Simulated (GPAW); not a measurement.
MnSe:

```
CELL_PARAMETERS angstrom
0.00000 2.73429 2.73429
2.73429 0.00000 2.73429
2.73429 2.73429 0.00000
ATOMIC_POSITIONS crystal
Se 0.50000 0.50000 0.50000
Mn 0.00000 0.00000 0.00000
```

The cell is a database's computed one.

- Program: GPAW 26.7.0
- Task: single point
- Functional: PBE
- Potentials or basis: GPAW PAW data sets (gpaw-data 1.2.1)
- Cutoff: 600 eV
- Basis: pw
- k mesh: 8 × 8 × 8
- Occupations: fermi-dirac, width 0.05 eV
- Spin: collinear spin, ferromagnetic start
- Starting moments: [0.0, 4.0] μB

On this cell: pressure -2.6 GPa; largest force zero by symmetry; net moment 4.69 μB per cell; site moments Se +0.06; Mn +4.16 μB; band gap on the k mesh none (metal or under the smearing width).

The same run follows on a disturbed copy (atoms moved at random, drawn with an rms of 0.05 Å):

```xyz
2
Lattice="0.0000 2.7343 2.7343 2.7343 0.0000 2.7343 2.7343 2.7343 0.0000" Properties=species:S:1:pos:R:3 pbc="T T T"
Se    2.7714    2.7681    2.6930
Mn   -0.0101   -0.0433    0.0388
```

Q: What changes?

A: The energy (extrapolated to zero smearing) moves by +8.0 meV/atom; pressure -2.2 GPa; largest force 0.266 eV/Å; net moment 4.70 μB per cell; site moments Se +0.06; Mn +4.16 μB; band gap on the k mesh none (metal or under the smearing width).

Forces in eV/Å, atoms in the order of the input:
```
Se  -0.101 -0.170  0.178
Mn   0.101  0.170 -0.178
```

Stress tensor (GPa, compression positive):
```
-2.41 -0.02  0.02
-0.02 -2.08  0.03
 0.02  0.03 -2.04
```

Caveats: a cell with one magnetic atom can't hold antiferromagnetic order, which such compounds often take; semilocal functionals often make such compounds metallic where correlation or magnetic order opens a gap, which also shifts bond lengths.

Cost: of two timed runs behind this (PBE single point; inputs of 2 atoms), the shorter needed 42 s of wall time and the longer 5.5 min, on one thread of Arm Neoverse V1. The hosts were shared with other jobs.
